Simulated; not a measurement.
Input of a run:

Contents of input.yaml:

```yaml
crystal:
  lattice:
    - [-1.6624996, 1.6624996, 5.70069652]
    - [1.6624996, -1.6624996, 5.70069652]
    - [1.6624996, 1.6624996, -5.70069652]
  atoms:
    - { symbol: Ta, position: [0.74958442, 0.74958442, 0.0] }
    - { symbol: Ta, position: [0.49958442, 0.99958442, 0.5] }
    - { symbol: P, position: [0.16641757, 0.16641757, 0.0] }
    - { symbol: P, position: [0.91641757, 0.41641757, 0.5] }
hamiltonian:
  xc: pbe
  pseudopotentials: { kind: paw }
kpoints:
  mp_grid: { grid: [11, 11, 11] }
scf:
  occupations: { method: gaussian, width: 0.021 }
output:
  forces: true
  stress: true
  eigenvalues: true
```

Potentials or basis: built-in PAW.

Command:

```bash
$ dft run input.yaml --threads 2 --pin off --max-ram 5632MiB --backend cpu --events-out ev --progress --plain --runs-dir out
```

**Question.** Estimate the largest force.

**Answer.** 0.013 eV/Å.

**Question.** Estimate the pressure.

**Answer.** 1.7 GPa.

**Question.** Estimate the band gap on the k mesh.

**Answer.** None (metal or under the smearing width).

Stress tensor (GPa, compression positive):
```
1.94 0.00 0.00
0.00 1.94 0.00
0.00 0.00 1.24
```

The run has no spin-orbit coupling, so splittings on Ta are missing.

Run time: a run of the PBE single point behind this (4 atoms in its input) took 8.2 s of wall time on 2 threads of Arm Neoverse V1, with a peak memory of 0.45 GiB. The host was shared with other jobs. The program was a development build.
